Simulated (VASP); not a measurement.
Runs of VASP 6.6.1 on TePtSe. The structure is trigonal, space group P3m1 (No. 156). Conventional cell: a = 3.908 Å, b = 3.908 Å, c = 5.342 Å, α = 90.00°, β = 90.00°, γ = 120.00°. Around Pt (site symmetry 3m) lie 3 Se at 2.59 Å and 3 Te at 2.65 Å. Around Se (site symmetry 3m) lie 3 Pt at 2.59 Å. Around Te (site symmetry 3m) lie 3 Pt at 2.65 Å. The cell comes from a database or a generator and needn't be the stable form of this composition.

```tsv
spin	U	gap on the mesh (eV)	pressure (GPa)	moment (μB)	largest force (eV/Å)
non-collinear, random start	Pt d U = 8 eV	none	-9.1	0.01	(a)
collinear, zero start	Pt d U = 5 eV	none	-6.9	0.00	0.34
collinear, random start	Pt d U = 5 eV	none	-6.9	0.00	0.34
collinear, random start	Pt d U = 8 eV	none	-9.1	0.00	0.60
```

Alike in all rows: task single point; level LDA+U; potentials or basis VASP PAW LDA potentials, release 64 (Pt, Se, Te); cell as given; k mesh 6 × 6 × 4; cutoff (eV) 520; smearing gaussian 0.05 eV.

Q: Estimate the missing entries.

A: (a) 0.61.

A k mesh can miss the band edges, and the runs leave out spin-orbit coupling on Pt, Se, Te.

A gap of «none» marks a metal or a gap under the smearing width.

Not every run made on this cell is shown here.

Run times: 4 timed runs behind this (LDA+U single point; inputs of 3 atoms) took 22 s to 6.6 min of wall time each, on one MPI rank of Intel Xeon 6975P-C (Granite Rapids). Launch command of the longest: `mpirun -np 1 vasp_ncl > vasp.out`. The hosts were shared with other jobs.
